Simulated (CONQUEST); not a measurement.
The system is ScIr2.

```
Ir Sc
1.0
     5.19582    0.00000    0.00000
     0.00000    5.19582    0.00000
     0.00000    0.00000    7.34800
Ir Sc
8 4
Direct
  0.00000 0.25000 0.87500
  0.50000 0.75000 0.37500
  0.25000 0.50000 0.62500
  0.75000 0.00000 0.12500
  0.00000 0.75000 0.87500
  0.50000 0.25000 0.37500
  0.25000 0.00000 0.12500
  0.75000 0.50000 0.62500
  0.00000 0.50000 0.25000
  0.50000 0.00000 0.75000
  0.00000 0.00000 0.50000
  0.50000 0.50000 0.00000
```

| Quantity | Value |
| --- | --- |
| Program | CONQUEST 1.3 |
| Task | single point |
| Functional | PBE |
| Potentials or basis | PseudoDojo NC PBE, DZP, grid cutoff 150 Ha |
| k mesh | 5 × 5 × 4 |
| Occupations | fermi-dirac, width 0.05 eV |
| Spin | no spin polarisation |

On this cell: pressure 9.7 GPa; largest force zero by symmetry; band gap on the k mesh none (metal or under the smearing width).

The same run follows on a disturbed copy (atoms moved at random, drawn with an rms of 0.05 Å):

```
Ir Sc
1.0
     5.19582    0.00000    0.00000
     0.00000    5.19582    0.00000
     0.00000    0.00000    7.34800
Ir Sc
8 4
Direct
  0.48488 0.74263 0.37859
  0.98488 0.24263 0.87859
  0.25729 0.49713 0.62445
  0.75729 0.99713 0.12445
  0.49737 0.26054 0.38167
  0.99737 0.76054 0.88167
  0.25598 0.99853 0.12689
  0.75598 0.49853 0.62689
  0.49952 0.00172 0.75360
  0.99952 0.50172 0.25360
  0.00327 0.99868 0.50112
  0.50327 0.49868 0.00112
```

Question: What does the disturbed cell give?

Answer: The energy (extrapolated to zero smearing) moves by +38.0 meV/atom; pressure 11.0 GPa; largest force 3.122 eV/Å; band gap on the k mesh none (metal or under the smearing width).

Forces in eV/Å, atoms in the order of the input:
```
Ir   0.820  2.132 -0.816
Ir   0.820  2.132 -0.816
Ir  -1.663  0.139  2.364
Ir  -1.663  0.139  2.364
Ir   0.706 -2.604 -1.571
Ir   0.706 -2.604 -1.571
Ir   0.489  0.444  0.163
Ir   0.489  0.444  0.163
Sc  -0.105 -0.134 -0.151
Sc  -0.105 -0.134 -0.151
Sc  -0.230  0.022  0.008
Sc  -0.230  0.022  0.008
```

Caveats: the box holds several primitive cells, so bands are folded and the points are those of the box's own zone; the basis of atomic orbitals isn't converged, which shifts pressures, moduli and gaps.

Of two timed runs behind this (PBE single point), the shorter took 4.4 min of wall time and the longer 5.9 min, on one thread of Intel Xeon 6975P-C (Granite Rapids). Launch command: `OMP_NUM_THREADS=1 Conquest`. The hosts were shared with other jobs, which can slow a run.
